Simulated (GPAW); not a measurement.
# Nb (Im-3m) in GPAW: settings compared

One crystal, Nb, is run at these levels: LDA, r2SCAN, TPSS; tasks: band structure, equation of state.

Everything below comes from runs of GPAW 26.7.0. Logs are shortened: lines on timing, memory, paths and dates and some standing lists are left out, and cuts for length are marked. The log counts tension as positive stress, the text compression.

## Step 1: The structure

The structure is cubic, space group Im-3m (No. 229). The conventional cell has a = 3.328 Å, b = 3.328 Å, c = 3.328 Å, α = 90.00°, β = 90.00°, γ = 90.00°. Around Nb (site symmetry m-3m) lie 8 Nb at 2.88 Å.

## Step 2: Band structure, LDA

File run.py:

```python
from ase.dft.bandgap import bandgap
from ase.io import read, write
from ase.units import GPa
from gpaw import GPAW, PW, setup_paths

setup_paths.insert(0, '.')

atoms = read('Nb.cif')

calc = GPAW(mode=PW(600),
            xc='LDA',
            kpts={'size': (11, 11, 11), 'gamma': True},
            occupations={'name': 'fermi-dirac', 'width': 0.05},
            nbands=15,
            convergence={'density': 1e-05, 'energy': 1e-05},
            maxiter=150,
            txt='gpaw.txt')
atoms.calc = calc
energy = atoms.get_potential_energy()
forces = atoms.get_forces()
stress = atoms.get_stress()
calc.write('gs.gpw')
write('result.traj', atoms)
print(f'Energy: {energy:.6f} eV')
print('Forces (eV/A):')
print(forces.round(4))
print('Stress (GPa):', (stress / GPa).round(3))
print('Fermi level:', round(calc.get_fermi_level(), 4), 'eV')
print(f'Gap: {bandgap(calc)[0]:.4f} eV, direct: {bandgap(calc, direct=True)[0]:.4f} eV')

path = atoms.cell.bandpath('GHNGPH,PN', npoints=100, eps=1e-4)
bs_calc = calc.fixed_density(kpts=path, symmetry='off', nbands=23,
                             convergence={'bands': 'CBM+6.0', 'eigenstates': 1e-6}, txt='bands.txt')
bs = bs_calc.band_structure()
bs.write('bs.json')
print(f'Gap on the path: {bandgap(bs_calc)[0]:.4f} eV')
```

File Nb.cif:

```cif
data_Nb
_cell_length_a 2.88204594
_cell_length_b 2.88204594
_cell_length_c 2.88204594
_cell_angle_alpha 109.47122063
_cell_angle_beta 109.47122063
_cell_angle_gamma 109.47122063
_space_group_name_H-M_alt 'P1'
_space_group_name_Hall 'P 1'
_space_group_IT_number 1
loop_
_space_group_symop_operation_xyz
'x,y,z'
loop_
_atom_site_label
_atom_site_type_symbol
_atom_site_symmetry_multiplicity
_atom_site_Wyckoff_symbol
_atom_site_fract_x
_atom_site_fract_y
_atom_site_fract_z
_atom_site_occupancy
Nb1 Nb 1 a 0.0000000000 0.0000000000 0.0000000000 1
```

Potentials or basis: PAW data sets generated in the run's folder for this functional, pw.

Started as:

```sh
$ gpaw-setup -f LDA Nb
$ OMP_NUM_THREADS=1 python run.py
```

gpaw.txt:

```text
__  _  _
 | _ |_)|_||  |
 |__||  | ||/\| - 26.7.0

Input parameters:
  mode=PW(ecut=600.0),
  convergence={'density': 1e-05, 'energy': 1e-05},
  kpts=MonkhorstPack(size=(11, 11, 11), gamma=True),
  maxiter=150,
  nbands=15,
  occupations=Occupations(name='fermi-dirac', width=0.05),
  xc=XC(name='LDA')

Diagonalizing LCAO Hamiltonian
Converting LCAO to pw mode

       Nb

Atoms  # Å, Bohr magnetons
|   | symbol |        x |        y |        z |    initial magnetic moments |
|---|--------|----------|----------|----------|-----------------------------|
| 0 |     Nb | 0.000000 | 0.000000 | 0.000000 | ( 0.0000,  0.0000,  0.0000) |

Unit cell  # Å
| periodic |         x |         y |        z |  lengths |     angles |
|----------|-----------|-----------|----------|----------|------------|
|      yes |  2.882046 |  0.000000 | 0.000000 | 2.882046 | 109.471221 |
|      yes | -0.960682 |  2.717219 | 0.000000 | 2.882046 | 109.471221 |
|      yes | -0.960682 | -1.358609 | 2.353181 | 2.882046 | 109.471221 |

Number of symmetries: 48
Symmetry operations  # r_c * U_cc + t_c -> r_c
|    | kind |            matrix            |
|----|------|------------------------------|
|  0 |  σ   |  1, 1, 1,  0, 0,-1,  0,-1, 0 |
|  1 |  C4  |  1, 1, 1,  0, 0,-1, -1, 0, 0 |
|  2 |  C2  |  1, 1, 1,  0,-1, 0,  0, 0,-1 |
|  3 |  S6  |  1, 1, 1,  0,-1, 0, -1, 0, 0 |
|  4 |  S6  |  1, 1, 1, -1, 0, 0,  0, 0,-1 |
|  5 |  C4  |  1, 1, 1, -1, 0, 0,  0,-1, 0 |
|  6 |  E   |  1, 0, 0,  0, 1, 0,  0, 0, 1 |
|  7 |  σ   |  1, 0, 0,  0, 1, 0, -1,-1,-1 |
|  8 |  σ   |  1, 0, 0,  0, 0, 1,  0, 1, 0 |
|  9 |  C3  |  1, 0, 0,  0, 0, 1, -1,-1,-1 |
| 10 |  C3  |  1, 0, 0, -1,-1,-1,  0, 1, 0 |
| 11 |  σ   |  1, 0, 0, -1,-1,-1,  0, 0, 1 |
| 12 |  σ   |  0, 1, 0,  1, 0, 0,  0, 0, 1 |
| 13 |  C2  |  0, 1, 0,  1, 0, 0, -1,-1,-1 |
| 14 |  C3  |  0, 1, 0,  0, 0, 1,  1, 0, 0 |
| 15 |  S4  |  0, 1, 0,  0, 0, 1, -1,-1,-1 |
| 16 |  S4  |  0, 1, 0, -1,-1,-1,  1, 0, 0 |
| 17 |  C3  |  0, 1, 0, -1,-1,-1,  0, 0, 1 |
| 18 |  C3  |  0, 0, 1,  1, 0, 0,  0, 1, 0 |
| 19 |  S4  |  0, 0, 1,  1, 0, 0, -1,-1,-1 |
| 20 |  σ   |  0, 0, 1,  0, 1, 0,  1, 0, 0 |
| 21 |  C3  |  0, 0, 1,  0, 1, 0, -1,-1,-1 |
| 22 |  C2  |  0, 0, 1, -1,-1,-1,  1, 0, 0 |
| 23 |  S4  |  0, 0, 1, -1,-1,-1,  0, 1, 0 |
| 24 |  C4  |  0, 0,-1,  1, 1, 1,  0,-1, 0 |
| 25 |  σ   |  0, 0,-1,  1, 1, 1, -1, 0, 0 |
| 26 |  S6  |  0, 0,-1,  0,-1, 0,  1, 1, 1 |
| 27 |  C2  |  0, 0,-1,  0,-1, 0, -1, 0, 0 |
| 28 |  C4  |  0, 0,-1, -1, 0, 0,  1, 1, 1 |
| 29 |  S6  |  0, 0,-1, -1, 0, 0,  0,-1, 0 |
| 30 |  S6  |  0,-1, 0,  1, 1, 1,  0, 0,-1 |
| 31 |  C4  |  0,-1, 0,  1, 1, 1, -1, 0, 0 |
| 32 |  C4  |  0,-1, 0,  0, 0,-1,  1, 1, 1 |
| 33 |  S6  |  0,-1, 0,  0, 0,-1, -1, 0, 0 |
| 34 |  σ   |  0,-1, 0, -1, 0, 0,  1, 1, 1 |
| 35 |  C2  |  0,-1, 0, -1, 0, 0,  0, 0,-1 |
| 36 |  C2  | -1, 0, 0,  1, 1, 1,  0, 0,-1 |
| 37 |  S6  | -1, 0, 0,  1, 1, 1,  0,-1, 0 |
| 38 |  S6  | -1, 0, 0,  0, 0,-1,  1, 1, 1 |
| 39 |  C2  | -1, 0, 0,  0, 0,-1,  0,-1, 0 |
| 40 |  C2  | -1, 0, 0,  0,-1, 0,  1, 1, 1 |
| 41 |  i   | -1, 0, 0,  0,-1, 0,  0, 0,-1 |
| 42 |  S4  | -1,-1,-1,  1, 0, 0,  0, 1, 0 |
| 43 |  C3  | -1,-1,-1,  1, 0, 0,  0, 0, 1 |
| 44 |  C3  | -1,-1,-1,  0, 1, 0,  1, 0, 0 |
| 45 |  σ   | -1,-1,-1,  0, 1, 0,  0, 0, 1 |
| 46 |  S4  | -1,-1,-1,  0, 0, 1,  1, 0, 0 |
| 47 |  C2  | -1,-1,-1,  0, 0, 1,  0, 1, 0 |

BZ-sampling:
  Number of BZ points: 1331
  Number of IBZ points: 56

  Monkhorst-Pack size: [11, 11, 11]
  Monkhorst-Pack shift: [0, 0, 0]

K-points  # in reciprocal-cell coordinates
|     |                                coordinates |     weight |
|-----|--------------------------------------------|------------|
|   0 | (  0.00000000,   0.00000000,   0.00000000) | 0.00075131 |
|   1 | (  0.09090909,   0.00000000,   0.00000000) | 0.00901578 |
|   2 | (  0.09090909,   0.09090909,  -0.09090909) | 0.00450789 |
|   3 | (  0.18181818,   0.00000000,  -0.09090909) | 0.01803156 |
|   4 | (  0.18181818,   0.00000000,   0.00000000) | 0.00901578 |
|   5 | (  0.18181818,   0.09090909,  -0.09090909) | 0.01803156 |
|   6 | (  0.18181818,   0.18181818,  -0.18181818) | 0.00450789 |
|   7 | (  0.27272727,  -0.09090909,  -0.09090909) | 0.00601052 |
|   8 | (  0.27272727,   0.00000000,  -0.09090909) | 0.03606311 |
|   9 | (  0.27272727,   0.00000000,   0.00000000) | 0.00901578 |
| ... |                                            |            |
|  55 | (  0.45454545,   0.45454545,   0.45454545) | 0.00601052 |

Plane wave coefficients: 629
Cutoff: 600.0 eV

Spin-components: 1 (collinear spins)
Bands:           15
Projectors:      6
Spin-degeneracy: 2
Datatype:        complex128

Parallelization:
  kpt:    1
  domain: 1
  band:   1

Density:
  Valence electrons: 13.0
  Components: 1
  Grid points: [18 18 18]
  Charge: 0.0  # |e|

Potential:
  Grid points: [18 18 18]

species:
  Nb:
    name:    Niobium
    Z:       41.0
    valence: 13
    core:    28
    charge:  0.0  # [|e|]
    compensation charges:
      type: gauss
      rc: 0.40  # [Å]
      lmax: 2
    cutoffs:
      filter: 2.35  # [Å]
      core: 1.51  # [Å]
    projectors
    | kind |    occ | energy [eV] | rcut [Å] |
    |------|--------|-------------|----------|
    |   4s |  2.000 |     -58.430 |    1.323 |
    |   5s |  1.000 |      -4.193 |    1.323 |
    |   4p |  6.000 |     -34.616 |    1.323 |
    |   5p |  0.000 |      -1.221 |    1.323 |
    |   4d |  4.000 |      -3.208 |    1.244 |
    |    d |        |      24.003 |    1.244 |

    Using partial waves for Nb as LCAO basis

Reference energy: -103795.530058  # eV

eigensolver:
  PPCG
  Converge bands: occupied
  niter=2

density mixing:
  MSR1-Mixer
  Pratt-step length: 0.05
  Maximum mixing coefficient: 0.75
  Old densities: 10
  SVD Regularization: 0.005
  Good broyden scale: 1.0
  Trust region scale: 1.0
  Backstep threshold: 4.0
  History deletion threshold: 6.0
  Fourier metric: weight=20.0, sigma=0.015

occupation numbers:
  Fermi-Dirac:
    width: 0.0500  # eV

poisson solver:
  ecut: 4800.0  # eV

xc functional:
  name: None

convergence criteria:
- Maximum integral of absolute [dens]ity change: 1e-05 electrons / valence electron
- Maximum [total energy] change in last 3 cyles: 1e-05 eV / valence electron
- Maximum integral of absolute [eigenst]ate change: 4e-08 eV^2 / valence electron
maximum number of iterations: 150

SCF iterations
|iter     | |      energy | eigst |  dens |
|---------|-|-------------|-------|-------|
|iter:   1| |  -12.070698 | +0.01 |       |
|iter:   2| |  -11.953282 | -2.64 | -1.02 |
|iter:   3| |  -11.390064 | -1.52 | -1.05 |
|iter:   4| |  -11.386313 | -3.30 | -1.84 |
|iter:   5| |  -11.385900 | -4.38 | -2.18 |
|iter:   6| |  -11.385898 | -6.54 | -3.57 |
|iter:   7| |  -11.385900c| -7.91c| -4.05 |
|iter:   8| |  -11.385900c| -8.67c| -5.09c|

Converged in 8 steps
Energy contributions relative to reference atoms: (reference = -103795.530058)

Energy contributions:
  Kinetic:          -4.660666
  Coulomb:          -0.344974
  Zero:             -0.037785
  External:          0.000000
  Xc:               -6.334974
  Entropy:          -0.015003
  Spinorbit:         0.000000
  ----------------------------
  Free energy:     -11.393401
  Extrapolated:    -11.385900

dipole moment: (-3.523814, -4.983425, -8.631546)  # |e|*Ang

Fermi level: 10.717
Eigenvalues  # (at kpt = [0.000, 0.000, 0.000])
| band index |      eig [eV] | occ [0-2] |
|------------|---------------|-----------|
|          0 |       -43.514 |     2.000 |
|          1 |       -18.947 |     2.000 |
|          2 |       -18.947 |     2.000 |
|          3 |       -18.947 |     2.000 |
|          4 |         4.890 |     2.000 |
|          5 |        11.107 |     0.001 |
|          6 |        11.107 |     0.001 |
|          7 |        11.107 |     0.001 |
|          8 |        13.921 |     0.000 |
|          9 |        13.921 |     0.000 |
|         10 |        25.145 |     0.000 |
|         11 |        25.145 |     0.000 |
|         12 |        25.145 |     0.000 |
|        ... |               |           |
|         14 |        35.476 |     0.000 |

No gap
No difference between direct/indirect transitions

Forces  # eV/Ang
|        x |       y |       z |
|----------|---------|---------|
| -0.00000 | 0.00000 | 0.00000 |  # Nb   0

Stress tensor  # eV/Ang^3
|         x |         y |         z |
|-----------|-----------|-----------|
|  0.077569 | -0.000000 | -0.000000 |
| -0.000000 |  0.077569 | -0.000000 |
| -0.000000 | -0.000000 |  0.077569 |

# Writing to gs.gpw (mode='')
```

Wall time 29 s (1 thread of Arm Neoverse V1, shared host); peak memory 0.18 GiB.

Results:

```yaml
Free_energy: -11.3934 eV
Pressure: -12.4 GPa
Band_gap_along_the_path: none (metal or under the smearing width)
```

Levels at the corners of the path, in eV from the Fermi level:
```csv
point,band 3,band 4,band 5,band 6,band 7,band 8,band 9,band 10
Γ,-29.66,-29.66,-5.83,0.39,0.39,0.39,3.20,3.20
H,-30.53,-30.53,-3.55,-3.55,5.50,5.50,5.50,8.92
N,-30.06,-29.68,-3.58,-1.56,2.25,3.22,3.88,6.25
Γ,-29.66,-29.66,-5.83,0.39,0.39,0.39,3.20,3.20
P,-30.30,-30.30,-1.03,-1.03,-1.03,4.01,4.01,9.11
H,-30.53,-30.53,-3.55,-3.55,5.50,5.50,5.50,8.92
P,-30.30,-30.30,-1.03,-1.03,-1.03,4.01,4.01,9.11
N,-30.06,-29.68,-3.58,-1.56,2.25,3.22,3.88,6.25
```

## Step 3: Equation of state, r2SCAN

File run.py:

```python
from ase.eos import EquationOfState
from ase.io import Trajectory
from ase.spacegroup import crystal
from ase.units import GPa
from gpaw import GPAW, PW

# Nb 2a
atoms = crystal(['Nb'],
                basis=[[0.0, 0.0, 0.0]],
                spacegroup=229, setting=1,  # Im-3m
                cellpar=[3.3279, 3.3279, 3.3279, 90.0, 90.0, 90.0],
                primitive_cell=True)

traj = Trajectory('eos.traj', 'w')
volumes, energies = [], []
for x in [0.94, 0.96, 0.98, 1.0, 1.02, 1.04, 1.06]:
    a = atoms.copy()
    a.set_cell(atoms.cell * x**(1 / 3), scale_atoms=True)
    calc = GPAW(mode=PW(600),
                xc='MGGA_X_R2SCAN+MGGA_C_R2SCAN',
                kpts={'size': (11, 11, 11), 'gamma': True},
                occupations={'name': 'fermi-dirac', 'width': 0.05},
                nbands=15,
                convergence={'density': 1e-05, 'energy': 1e-05},
                maxiter=150,
                txt=f'eos-{x:.2f}.txt')
    a.calc = calc
    energies.append(a.get_potential_energy(force_consistent=True))
    volumes.append(a.get_volume())
    p = -a.get_stress()[:3].mean() / GPa
    calc.write(f'eos-{x:.2f}.gpw')
    traj.write(a)
    print(f'{x:.2f} {volumes[-1]:10.4f} A^3 {energies[-1]:14.6f} eV {p:9.3f} GPa', flush=True)

v0, e0, B = EquationOfState(volumes, energies, eos='birchmurnaghan').fit()
print(f'V0 = {v0:.4f} A^3, E0 = {e0:.6f} eV, B0 = {B / GPa:.2f} GPa')
```

Potentials or basis: GPAW PAW data sets (gpaw-data 1.2.1), pw.

Started as:

```sh
$ OMP_NUM_THREADS=1 python run.py
```

Run time: 4.7 min. Hardware: 1 thread of Arm Neoverse V1, shared host; peak memory 0.64 GiB.

Results (log left out):

```
Equilibrium volume : 18.09 Å³/atom (rough: see the caveat)
Bulk modulus       : 181 GPa (rough)
```

Energy against volume, from the lowest point:
| volume (Å³/atom) | energy (meV/atom) |
| --- | --- |
| 17.322 | 19.83 |
| 17.691 | 5.13 |
| 18.060 | 0.00 |
| 18.428 | 3.40 |
| 18.797 | 14.57 |
| 19.165 | 32.79 |
| 19.534 | 57.38 |

Caveat: the PAW data sets were made with another functional, which shifts forces and pressure a little.

## Step 4: Band structure, TPSS, spin-orbit coupling, no magnetisation

File run.py:

```python
import numpy as np
from ase.dft.bandgap import bandgap
from ase.io import read, write
from ase.units import GPa
from gpaw import GPAW, PW
from gpaw.spinorbit import soc_eigenstates

atoms = read('POSCAR')

calc = GPAW(mode=PW(600),
            xc='MGGA_X_TPSS+MGGA_C_TPSS',
            kpts={'size': (11, 11, 11), 'gamma': True},
            occupations={'name': 'fermi-dirac', 'width': 0.05},
            nbands=15,
            convergence={'density': 1e-05, 'energy': 1e-05},
            eigensolver='davidson',
            maxiter=150,
            txt='gpaw.txt')
atoms.calc = calc
energy = atoms.get_potential_energy()
forces = atoms.get_forces()
stress = atoms.get_stress()
calc.write('gs.gpw')
write('result.traj', atoms)
print(f'Energy: {energy:.6f} eV')
print('Forces (eV/A):')
print(forces.round(4))
print('Stress (GPa):', (stress / GPa).round(3))
print('Fermi level:', round(calc.get_fermi_level(), 4), 'eV')
print(f'Gap: {bandgap(calc)[0]:.4f} eV, direct: {bandgap(calc, direct=True)[0]:.4f} eV')

path = atoms.cell.bandpath('GHNGPH,PN', npoints=100, eps=1e-4)
bs_calc = calc.fixed_density(kpts=path, symmetry='off', nbands=23,
                             convergence={'bands': 'CBM+6.0', 'eigenstates': 1e-6}, txt='bands.txt')
bs = bs_calc.band_structure()
bs.write('bs.json')
print(f'Gap on the path: {bandgap(bs_calc)[0]:.4f} eV')

soc = soc_eigenstates(bs_calc, theta=54.7, phi=45, ignore_xc_potential=True)
np.savetxt('soc_bands.dat', soc.eigenvalues(), fmt='%.4f')
mesh = soc_eigenstates('gs.gpw', theta=54.7, phi=45, ignore_xc_potential=True)
np.savetxt('soc_mesh.dat', mesh.eigenvalues(), fmt='%.4f')
print('Fermi level with spin-orbit coupling:', round(mesh.fermi_level, 4), 'eV')
```

File POSCAR:

```
Nb
1.0
   -1.6639500000      1.6639500000      1.6639500000
    1.6639500000     -1.6639500000      1.6639500000
    1.6639500000      1.6639500000     -1.6639500000
Nb
1
Direct
    0.0000000000      0.0000000000      0.0000000000
```

Started as:

```sh
$ OMP_NUM_THREADS=1 python run.py
```

Wall time 97 s (1 thread of Arm Neoverse V1, shared host); peak memory 0.33 GiB.

It converged, with:

```
Free energy             : -17.7453 eV
Pressure                : -5.3 GPa
Band gap along the path : none (metal or under the smearing width)
```

Levels at the corners of the path, in eV from the Fermi level:
```csv
point,band 8,band 9,band 10,band 11,band 12,band 13,band 14,band 15,band 16,band 17
Γ,-29.40,-5.80,-5.80,0.39,0.39,0.39,0.39,0.50,0.50,3.27
H,-30.30,-3.57,-3.57,-3.57,-3.57,5.46,5.46,5.46,5.46,5.63
N,-29.57,-3.58,-3.58,-1.55,-1.55,2.15,2.15,3.30,3.30,3.97
Γ,-29.40,-5.80,-5.80,0.39,0.39,0.39,0.39,0.50,0.50,3.27
P,-30.06,-1.16,-1.16,-1.01,-1.01,-1.01,-1.01,4.10,4.10,4.10
H,-30.30,-3.57,-3.57,-3.57,-3.57,5.46,5.46,5.46,5.46,5.63
P,-30.06,-1.16,-1.16,-1.01,-1.01,-1.01,-1.01,4.10,4.10,4.10
N,-29.57,-3.58,-3.58,-1.55,-1.55,2.15,2.15,3.30,3.30,3.97
```

Caveat: spin-orbit coupling was added after a scalar SCF, so levels and gaps hold it while energy, forces, pressure and moments don't; this program's spin-orbit splittings come out too wide for heavy elements; the PAW data sets were made with another functional, which shifts forces and pressure a little.

## Step 5: Summary

| task | level | potentials or basis | spin | band path | band points | eigensolver | spin axis theta (degrees) | spin axis phi (degrees) | pressure (GPa) |
| --- | --- | --- | --- | --- | --- | --- | --- | --- | --- |
| band structure | LDA | PAW data sets generated in the run's folder for this functional, pw | off | GHNGPH,PN | 100 | - | - | - | -12.4 |
| equation of state | r2SCAN | GPAW PAW data sets (gpaw-data 1.2.1), pw | off | - | - | - | - | - | - |
| band structure | TPSS | GPAW PAW data sets (gpaw-data 1.2.1), pw | SOC, no magnetisation | GHNGPH,PN | 100 | davidson | 54.7 | 45 | -5.3 |

Alike in all rows: cell as given; k mesh 11 × 11 × 11; cutoff (eV) 600; smearing fermi-dirac 0.05 eV.

Caveats: the PAW data sets were made with another functional, which shifts forces and pressure a little (some runs); spin-orbit coupling was added after a scalar SCF, so levels and gaps hold it while energy, forces, pressure and moments don't (some runs); this program's spin-orbit splittings come out too wide for heavy elements (some runs).

Absolute energies hang on the potentials; compare differences alone.
